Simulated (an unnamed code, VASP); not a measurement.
## LuH2: VASP beside the unnamed code

Contents of INCAR:

```
SYSTEM = LuH2
PREC = Accurate ; ENCUT = 520
EDIFF = 1E-6 ; ISMEAR = -1
SIGMA = 0.05 ; LREAL = .False.
LASPH = .True. ; NELM = 100
ALGO = Fast ; ISIF = 2
LWAVE = .False. ; LCHARG = .False.
GGA = PE ; NBANDS = 20
```

KPOINTS

```
regular mesh
0
Gamma
  9 9 9
  0 0 0
```

Contents of POSCAR:

```
LuH2
1.0
    0.0000000000      2.4824890740      2.4824890740
    2.4824890740      0.0000000000      2.4824890740
    2.4824890740      2.4824890740      0.0000000000
Lu H
1 2
Direct
    0.0000000000      0.0000000000      0.0000000000
    0.7500000000      0.7500000000      0.7500000000
    0.2500000000      0.2500000000      0.2500000000
```

Contents of input.yaml:

```yaml
crystal:
  lattice:
    - [0.0, 2.482489074, 2.482489074]
    - [2.482489074, 0.0, 2.482489074]
    - [2.482489074, 2.482489074, 0.0]
  atoms:
    - { symbol: Lu, position: [0.0, 0.0, 0.0] }
    - { symbol: H, position: [0.75, 0.75, 0.75] }
    - { symbol: H, position: [0.25, 0.25, 0.25] }
kpoints:
  mp_grid: { grid: [9, 9, 9] }
scf:
  occupations: { method: fermi_dirac, width: 0.05 }
hamiltonian:
  xc: pbe
  pseudopotentials: { kind: all_electron, lapw: { basis_error: 0.001 } }
output:
  forces: true
  stress: true
  eigenvalues: true
```

Change from the starting cell: volume scaled by 0.96.

Alike in both runs: task single point; functional PBE; k mesh 9 × 9 × 9; occupations fermi-dirac, width 0.05 eV; no spin polarisation.

|  | VASP | unnamed code |
| --- | --- | --- |
| version | VASP 6.6.1 | unnamed code |
| potentials or method | VASP PAW PBE potentials, release 64 (Lu, H) | all-electron LAPW, scalar-relativistic |
| plane-wave cutoff (eV) | 520 | see its input |

The unnamed code gave:

| Property | Result |
| --- | --- |
| gap on the k mesh at the Fermi level (eV) | none |
| pressure (GPa) | 3.2 |

**Question.** Estimate VASP's values.

**Answer.** gap on the k mesh at the Fermi level (eV): none; pressure (GPa): 3.6.

A gap of «none» marks a metal or a gap that the smearing closes. The unnamed code ran all-electron here, so the differences hold the error of VASP's frozen core and of both bases.

Spin-orbit coupling is left out, which matters for the levels of Lu.

Run times:

- unnamed code: 3.9 s of wall time on 2 threads of an Arm Neoverse V2, started by `dft run input.yaml --threads 2 --pin off --max-ram 6144MiB --backend cpu --events-out ev --progress --plain --runs-dir out`.

Each run was timed once on a shared host, so it is rough. A run may also have computed things that aren't shown. The unnamed code was a development build. These times show the scale of the cost.
